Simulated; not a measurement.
The system is TiRh.

```
Rh Ti
1.0
     2.98800    0.00000    0.00000
     0.00000    2.98800    0.00000
     0.00000    0.00000    3.35000
Rh Ti
1 1
Direct
  0.00000 0.00000 0.00000
  0.50000 0.50000 0.50000
```

Base run:

| Item | Value |
| --- | --- |
| Program | unnamed code |
| Functional | BLYP |
| Potentials or basis | built-in PAW |
| Cutoff | 420 eV (not typed: the program's choice for these potentials) |
| k mesh | 9 × 9 × 8 |
| Occupations | fermi-dirac, width 0.05 eV |
| Spin | no spin polarisation |

Its results: band gap on the k mesh none (metal or under the smearing width); pressure 7.8 GPa.

Problem. After a change of settings the same cell gave: band gap on the k mesh none (metal or under the smearing width); pressure -6.7 GPa. Which change was it?
A. functional from BLYP to PBEsol
B. functional from BLYP to r2SCAN; cutoff from 420 eV (not typed: the program's choice for these potentials) to 500 eV (not typed: the program's choice for these potentials)
C. functional from BLYP to PBE; occupations from fermi-dirac, width 0.05 eV to gaussian, width 0.012 eV

Solution. A.

PBEsol binds more tightly than BLYP, so the same cell stands under less pressure.

Caveats: the PAW data sets come from PBE, with cores solved anew for the run's functional, which leaves a small shift of forces and pressure.

Wall times with 2 atoms in the input: PBE single point, 3.3 s; PBEsol band structure, 4.6 s; BLYP band structure, 5.4 s; r2SCAN band structure, 13 s. They ran on 2 threads of AMD EPYC (Zen 3). This isn't a like-for-like benchmark. The hosts were shared, so the times are rough. The program was a development build.
